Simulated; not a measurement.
## Response of ZrO to small distortions

```yaml
crystal:
  lattice:
    - [0.00000, 2.31000, 2.31000]
    - [2.31000, 0.00000, 2.31000]
    - [2.31000, 2.31000, 0.00000]
  atoms:
    - { symbol: Zr, position: [0.00000, 0.00000, 0.00000] }
    - { symbol: O, position: [0.50000, 0.50000, 0.50000] }
```

Atom numbers follow the list: Zr1, O2.

Conventional cell: a = 4.620 Å, b = 4.620 Å, c = 4.620 Å, α = 90.00°, β = 90.00°, γ = 90.00°. Around Zr (atom 1) lie 6 O at 2.31 Å. O (atom 2) is surrounded by 6 Zr at 2.31 Å.

The geometry is COD entry 9008779, unchecked; take it as a test cell.

All numbers below come from DFT, PBE, all-electron PAW with datasets made for the crystal, scalar-relativistic.

Settings: a Γ-centred 10×10×10 k mesh, Fermi–Dirac smearing of 0.02 eV, cutoff 320 eV (chosen by the program for this cell), no spin polarisation.

The unchanged cell is at -3.01 GPa, so energy changes include a term −P ΔV where the volume moves.

In a metal, stresses and small energies carry noise from the k mesh.

x, y and z are the Cartesian axes of the cell as listed; fractional coordinates follow a strain, and an engineering shear is twice the off-diagonal strain component.

Question: One change gave: energy change under 1 meV/atom; stress change (xx, yy, zz, yz, xz, xy) 0.01, 0.01, 0.19, 0.00, 0.00, -0.41 GPa, compression positive. Which change was it?
A. x and y strained by -3 %, z held
B. xy engineering shear strain of +2 %
C. atom 1 (Zr) moved by (0.2000, 0.0000, 0.0000) Å

Answer: B. For x and y strained by -3 %, z held: energy change +25 meV/atom; stress change (xx, yy, zz, yz, xz, xy) 18.11, 18.11, 4.93, 0.00, 0.00, 0.00 GPa, compression positive. For atom 1 (Zr) moved by (0.2000, 0.0000, 0.0000) Å: energy change +71 meV/atom; stress change (xx, yy, zz, yz, xz, xy) 9.82, 1.49, 1.49, 0.00, 0.00, 0.00 GPa, compression positive; change of the force on Zr1 (-1.554, 0.000, 0.000) eV/Å.

Question: What force constant does this one finite step give for Zr1 along its displacement (all its periodic images move with it)?

Answer: k = −ΔF·u/|u|² = 7.77 eV/Å², so the force pulls the atom back.

Timing: 4 timed runs behind this (inputs of 2 atoms) took 6.3 to 11 s of wall time each, on one thread (processor not recorded). Launch command of the longest: `dft run input.yaml --threads 1 --pin off --max-ram 2048MiB --backend cpu --events-out ev --progress --plain --runs-dir out`. The program was a development build.
